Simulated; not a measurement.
Relaxing Pt2W

Method: DFT PBE, scalar-relativistic, plane waves, PAW.

The start is a database structure of Pt2W, space group Immm (No. 71).

The final relaxation ran on this input, with the default PAW datasets:

```yaml
crystal:
  lattice:
    - [-1.3978563403, 1.9861686897, 4.1807238575]
    - [1.3978563403, -1.9861686897, 4.1807238575]
    - [1.3978563403, 1.9861686897, -4.1807238575]
  atoms:
    - { symbol: Pt, position: [0.6628235159, 0.6628235159, 0.0] }
    - { symbol: Pt, position: [0.3371764841, 0.3371764841, 0.0] }
    - { symbol: W, position: [0.0, 0.0, 0.0] }
basis:
  ecutwfc: 420
kpoints:
  mp_grid: { grid: [20, 20, 20] }
hamiltonian:
  xc: pbe
scf:
  occupations: { method: gaussian, width: 0.1 }
output:
  forces: true
  stress: true
  eigenvalues: true
relax:
  adjacent_minimum: "off"
  f_tol: 0.01
  max_steps: 80
  cell: { stress_tol: 0.05 }
```

Launched as:

```bash
dft run input.yaml --threads 1 --pin off --max-ram 2560MiB --backend cpu --events-out ev --progress --plain --runs-dir out
```

It took 5.9 min on 1 thread of Arm Neoverse V2, on a shared host, peak memory 1.3 GiB.

The program printed at the end:

```
SCF converged after 7 iterations
Free energy (F): -35431.893296 eV
Harris-Foulkes:  -35431.893296 eV  (|F-HF|=2.18e-11)
Internal energy: -35431.884394 eV  (E = F + TS)
E sigma→0 (E₀):  -35431.888845 eV
Entropy (-TS):   -0.008902 eV (-2.967 meV/atom)
Fermi energy:    23.273841 eV
--- Per-component energies (eV) ---
  E_band       = -357.555662
  E_kinetic    = 1724.334950
  E_local      = -3655.641831  (includes V_loc(G=0)·N_el)
  E_nonlocal   = 396.953999
  E_hartree    = 1362.023454
  E_xc         = -791.546056
  E_vxc        = -845.934388  (∫ρ·V_xc dr)
  E_paw        = -27469.578903  (= ΣΔE_a)
  E_vpaw       = -701.315632  (= ΣTr[D̂ρ^β])
  E_aug_tail   = 0.000331  (compensation charges beyond the density's cutoff)
  E_ewald      = -6998.430337
  E_smearing   = -0.008902  (= −TS)
  E_closure    = 0.000000  (closes the sum)
  Σ components = -35431.893296   (vs F -35431.893296, Δ=0.00e0)
--- Forces (eV/Å), atoms counted from 1 ---
  atom   1  Pt     0.00000000     0.00000000     0.00058518
  atom   2  Pt     0.00000000     0.00000000    -0.00058518
  atom   3  W      0.00000000     0.00000000     0.00000000
  max |Σ_I F_I| component: 1.08e-19 eV/Å
--- Stress (GPa, compression-positive) ---
        0.003903       0.000000       0.000000
        0.000000       0.010407       0.000000
        0.000000       0.000000       0.030887
  P = ⅓ Tr σ = 0.0151 GPa (0.151 kbar)
--- Relaxed structure (4 steps of the walk, 3 accepted, 1 SCFs on fresh bases) ---
  F+E_penalty+E_count = -35431.89329577 eV   max|allowed force component| = 5.852e-4 eV/Å   (the final SCF, on the basis selected at the relaxed cell)
  cell:  # Å, volume = 46.4139 Å³
    - [-1.397021, 1.988229, 4.177523]
    - [1.397021, -1.988229, 4.177523]
    - [1.397021, 1.988229, -4.177523]
  atoms:
    - { symbol: Pt, position: [0.663092, 0.663092, 0.000000] }
    - { symbol: Pt, position: [0.336908, 0.336908, 0.000000] }
    - { symbol: W, position: [0.000000, 0.000000, 0.000000] }
```

Total energies depend on the potentials used, so only differences within one code and one set of settings carry meaning.

The result has space group Immm (No. 71). Around Pt lie 7 Pt at 2.73–2.83 Å and 5 W at 2.79–2.81 Å; around W lie 10 Pt at 2.79–2.81 Å and 2 W at 2.79 Å.

Against the elements it lies at -0.34 eV/atom. The zero of energy is the elements' standard structures at the same level; no fitted shifts are applied.

The k mesh leaves about 4 meV/atom of noise in metals. Spin–orbit coupling is left out.

A structure relaxed within its symmetry needn't be a true minimum.